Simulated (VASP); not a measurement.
# Li2Se (Fm-3m) in VASP: further runs, part 2 of 2

VASP 6.6.1.

## Step 3: Relaxation of cell and atoms, revPBE

Contents of INCAR:

```
ALGO = Fast ; EDIFF = 1E-6
EDIFFG = -0.005 ; ENCUT = 600
GGA = RE ; IBRION = 2
ISIF = 3 ; ISMEAR = -1
LASPH = True ; LCHARG = False
LREAL = False ; LWAVE = False
NELM = 100 ; NSW = 60
PREC = Accurate ; SIGMA = 0.05
```

Contents of KPOINTS:

```
k-points
0
Gamma
  8 8 8
```

Contents of POSCAR:

```
Li2Se
1.0
    0.0000000000      3.0025000000      3.0025000000
    3.0025000000      0.0000000000      3.0025000000
    3.0025000000      3.0025000000      0.0000000000
Se Li
1 2
Direct
    0.0000000000      0.0000000000      0.0000000000
    0.7500000000      0.7500000000      0.7500000000
    0.2500000000      0.2500000000      0.2500000000
```

Potentials or basis: VASP PAW PBE potentials, release 64 (Se, Li_sv).

Run with:

```console
> cat potpaw_PBE.64/Se/POTCAR potpaw_PBE.64/Li_sv/POTCAR > POTCAR
> mpirun -np 1 vasp_std > vasp.out
```

OUTCAR:

```text
EDIFF = 1E-6
   EDIFFG = -0.005
   ENCUT = 600
   GGA = RE
   IBRION = 2
   ISIF = 3
   ISMEAR = -1
   LASPH = True
   LREAL = False
   NELM = 100
   NSW = 60
   PREC = Accurate

 ion  position               nearest neighbor table
   1  0.000  0.000  0.000-   2 2.60   3 2.60   2 2.60   2 2.60   2 2.60   3 2.60   3 2.60   3 2.60

   2  0.750  0.750  0.750-   1 2.60   1 2.60   1 2.60   1 2.60
   3  0.250  0.250  0.250-   1 2.60   1 2.60   1 2.60   1 2.60

  LATTYP: Found a face centered cubic cell.
 ALAT       =     6.0050000000

  Lattice vectors:

 A1 = (   0.0000000000,   3.0025000000,   3.0025000000)
 A2 = (   3.0025000000,   0.0000000000,   3.0025000000)
 A3 = (   3.0025000000,   3.0025000000,   0.0000000000)

Analysis of symmetry for initial positions (statically):
[... 347 lines left out ...]
      2     -44.0437      2.00000
      3     -10.3827      2.00000
      4       0.8860      2.00000
      5       0.8860      2.00000
      6       0.8860      2.00000
      7       4.2607      0.00000
      8       6.5845      0.00000
      9       6.5845      0.00000
     10       6.5845      0.00000
[... 287 lines left out ...]
 k-point    24 :      -0.3750    0.2500    0.1250
  band No.  band energies     occupation
      1     -44.0531      2.00000
      2     -44.0531      2.00000
      3      -9.9906      2.00000
      4      -1.5851      2.00000
      5      -0.3492      2.00000
      6       0.0186      2.00000
      7       6.3470      0.00000
      8       6.6395      0.00000
      9       8.5083      0.00000
     10       9.1930      0.00000

 [... further k-points ...]

------------------------ aborting loop because EDIFF is reached ----------------------------------------

  FORCE on cell =-STRESS in cart. coord.  units (eV):
  Direction    XX          YY          ZZ          XY          YZ          ZX
  --------------------------------------------------------------------------------------
  -------------------------------------------------------------------------------------
  Total        0.0052792      0.0052792      0.0052792      0.0000000     -0.0000000      0.0000000
  in kB        0.1509376      0.1509376      0.1509376      0.0000000     -0.0000000      0.0000000
  external PRESSURE =       0.1509376 kB  Pullay stress =       0.0000000 kB
[... 18 lines left out ...]
  FREE ENERGIE OF THE ION-ELECTRON SYSTEM (eV)
  ---------------------------------------------------
  free  energy   TOTEN  =       -10.6069796170 eV

  energy  without entropy=      -10.6069796170  energy(sigma->0) =      -10.60697962

 reached required accuracy - stopping structural energy minimisation
```

CONTCAR:

```text
Li2Se
   1.00000000000000
     0.0000000000000000    3.0372797520912891    3.0372797520912891
     3.0372797520912891    0.0000000000000000    3.0372797520912891
     3.0372797520912891    3.0372797520912891    0.0000000000000000
  Se              Li
     1     2
Direct
     0.0000000000000000    0.0000000000000000    0.0000000000000000
     0.7500000000000000    0.7500000000000000    0.7500000000000000
     0.2500000000000000    0.2500000000000000    0.2500000000000000

  0.00000000E+00  0.00000000E+00  0.00000000E+00
  0.00000000E+00  0.00000000E+00  0.00000000E+00
  0.00000000E+00  0.00000000E+00  0.00000000E+00
```

It took 1.7 min on 1 thread of Intel Xeon Platinum 8375C at 2.90GHz (Ice Lake), shared host; peak memory 0.22 GiB.

What came out:

- Free energy: -10.6070 eV
- Relaxed volume: 18.68 Å³/atom
- Relaxed cell: a = 4.295 Å, b = 4.295 Å, c = 4.295 Å, α = 60.00°, β = 60.00°, γ = 60.00°
- Space group after relaxing (to 0.05 Å): Fm-3m (No. 225)
- Energy gained by relaxing: 2.3 meV/atom
- Ionic steps: 5
- Pressure after relaxing: 0.0 GPa
- Band gap on the k mesh: 3.11 eV, indirect (least direct gap 3.37 eV)

Step by step:
```
step  energy change (eV)  largest force (eV/Å)  pressure (GPa)  volume (Å³)
   1              0.0000                0.0000            1.16        54.14
   2             -0.0054                0.0000            0.48        55.16
   3             -0.0066                0.0000            0.16        55.76
   4             -0.0054                0.0000           -0.52        56.96
   5             -0.0068                0.0000            0.02        56.04
```

Final structure:
```
CELL_PARAMETERS angstrom
0.00000 3.03728 3.03728
3.03728 0.00000 3.03728
3.03728 3.03728 0.00000
ATOMIC_POSITIONS crystal
Se 0.00000 0.00000 0.00000
Li 0.75000 0.75000 0.75000
Li 0.25000 0.25000 0.25000
```

Levels at points of the mesh, in eV from the valence-band top:
```csv
k point,band 4,band 5,band 6,band 7,band 8,band 9
"(0.00, 0.00, 0.00)",0.00,0.00,0.00,3.37,5.70,5.70
"(0.50, 0.00, 0.00)",-2.75,-0.49,-0.49,5.08,6.03,6.03
"(0.50, 0.50, 0.00)",-2.18,-1.35,-1.35,3.11,6.16,10.21
```

Caveat: the cutoff is under 1.25 times the usual one of these potentials, so pressure, stress and relaxed cells hold a basis-set (Pulay) error; the PAW data sets were made with another functional, which shifts forces and pressure a little. Zero-point motion and thermal expansion aren't in these numbers.

## Step 4: Relaxation of cell and atoms, BLYP

Contents of INCAR:

```
PREC = Accurate ; ENCUT = 600
EDIFF = 1E-6 ; ISMEAR = -1
SIGMA = 0.05 ; LREAL = F
LASPH = T ; NELM = 60
ALGO = Normal ; ISIF = 3
LWAVE = F ; LCHARG = F
GGA = B5 ; ALDAX = 1.0
AGGAX = 1.0 ; AGGAC = 1.0
ALDAC = 0.0 ; IBRION = 2
NSW = 60 ; EDIFFG = -0.02
```

Contents of KPOINTS:

```
Automatic mesh
0
Gamma
  8 8 8
```

POSCAR is that of step 3.

Run with:

```console
> cat potpaw_PBE.64/Se/POTCAR potpaw_PBE.64/Li_sv/POTCAR > POTCAR
> mpirun -np 1 vasp_std > vasp.out
```

Wall time 68 s (1 thread of Intel Xeon Platinum 8375C at 2.90GHz (Ice Lake), shared host); peak memory 0.22 GiB.

The run converged. Its results:

```yaml
Free_energy: -10.3912 eV
Relaxed_volume: 18.68 Å³/atom
Relaxed_cell: a = 4.295 Å, b = 4.295 Å, c = 4.295 Å, α = 60.00°, β = 60.00°, γ = 60.00°
Space_group_after_relaxing_to_0.05_Å: Fm-3m (No. 225)
Energy_gained_by_relaxing: 2.6 meV/atom
Ionic_steps: 3
Pressure_after_relaxing: 0.1 GPa
Band_gap_on_the_k_mesh: 3.25 eV, indirect (least direct gap 3.48 eV)
```

The path:
```tsv
step	energy change (eV)	largest force (eV/Å)	pressure (GPa)	volume (Å³)
1	0.0000	0.0000	1.23	54.14
2	-0.0061	0.0000	0.54	55.23
3	-0.0077	0.0000	0.07	56.04
```

Final structure:
```yaml
crystal:
  lattice:
    - [0.00000, 3.03723, 3.03723]
    - [3.03723, 0.00000, 3.03723]
    - [3.03723, 3.03723, 0.00000]
  atoms:
    - { symbol: Se, position: [0.00000, 0.00000, 0.00000] }
    - { symbol: Li, position: [0.75000, 0.75000, 0.75000] }
    - { symbol: Li, position: [0.25000, 0.25000, 0.25000] }
```

Levels at points of the mesh, in eV from the valence-band top:
| k point | band 4 | band 5 | band 6 | band 7 | band 8 | band 9 |
| --- | --- | --- | --- | --- | --- | --- |
| (0.00, 0.00, 0.00) | 0.00 | 0.00 | 0.00 | 3.48 | 5.67 | 5.67 |
| (0.50, 0.00, 0.00) | -2.71 | -0.49 | -0.49 | 5.10 | 6.04 | 6.04 |
| (0.50, 0.50, 0.00) | -2.15 | -1.34 | -1.34 | 3.25 | 6.18 | 10.20 |

Caveat: the cutoff is under 1.25 times the usual one of these potentials, so pressure, stress and relaxed cells hold a basis-set (Pulay) error; the PAW data sets were made with another functional, which shifts forces and pressure a little.

## Step 5: Single point, PBE

Contents of INCAR:

```
PREC = Accurate ; ENCUT = 520
EDIFF = 1E-6 ; ISMEAR = 0
SIGMA = 0.027000000000000003 ; LREAL = F
LASPH = T ; NELM = 60
ALGO = Fast ; ISIF = 2
LWAVE = F ; LCHARG = T
GGA = PE ; LELF = T
LVHAR = T ; NBANDS = 13
```

KPOINTS is that of step 4.

POSCAR is that of step 4.

Run with:

```console
> cat potpaw_PBE.64/Se/POTCAR potpaw_PBE.64/Li_sv/POTCAR > POTCAR
> mpirun -np 1 vasp_std > vasp.out
```

Wall time 29 s (1 thread of Intel Xeon Platinum 8259CL at 2.50GHz (Skylake/Cascade Lake), shared host); peak memory 0.18 GiB.

Results (log left out):

- Free energy: -11.1330 eV
- Band gap on the k mesh: 2.97 eV, indirect (least direct gap 3.39 eV)

Levels at points of the mesh, in eV from the valence-band top:
```csv
k point,band 2,band 3,band 4,band 5,band 6,band 7,band 8,band 9,band 10,band 11
"(0.00, 0.00, 0.00)",-44.70,-11.39,0.00,0.00,0.00,3.39,5.62,5.62,5.62,10.58
"(0.50, 0.00, 0.00)",-44.71,-11.02,-2.90,-0.53,-0.53,5.11,5.96,5.96,7.95,11.49
"(0.50, 0.50, 0.00)",-44.71,-10.91,-2.27,-1.44,-1.44,2.97,6.18,10.31,10.31,11.40
```

Caveat: the cutoff is under 1.25 times the usual one of these potentials, so pressure, stress and relaxed cells hold a basis-set (Pulay) error.

## Step 6: Summary

```tsv
task	level	cell	cutoff (eV)	smearing	gap on the mesh (eV)	pressure (GPa)	relaxed volume (Å³/atom)
relaxation of cell and atoms	RPBE	relaxed	600	fermi-dirac 0.05 eV	3.15	0.0	18.73
relaxation of cell and atoms	revPBE	relaxed	600	fermi-dirac 0.05 eV	3.11	0.0	18.68
relaxation of cell and atoms	BLYP	relaxed	600	fermi-dirac 0.05 eV	3.25	0.1	18.68
single point	PBE	as given	520	gaussian 0.027 eV	2.97	-	-
```

Alike in all rows: potentials or basis VASP PAW PBE potentials, release 64 (Se, Li_sv); no spin polarisation; k mesh 8 × 8 × 8.

Caveats: the cutoff is under 1.25 times the usual one of these potentials, so pressure, stress and relaxed cells hold a basis-set (Pulay) error; the PAW data sets were made with another functional, which shifts forces and pressure a little (some runs).

Total energies depend on the potentials used, so only differences within one code and one set of settings carry meaning.
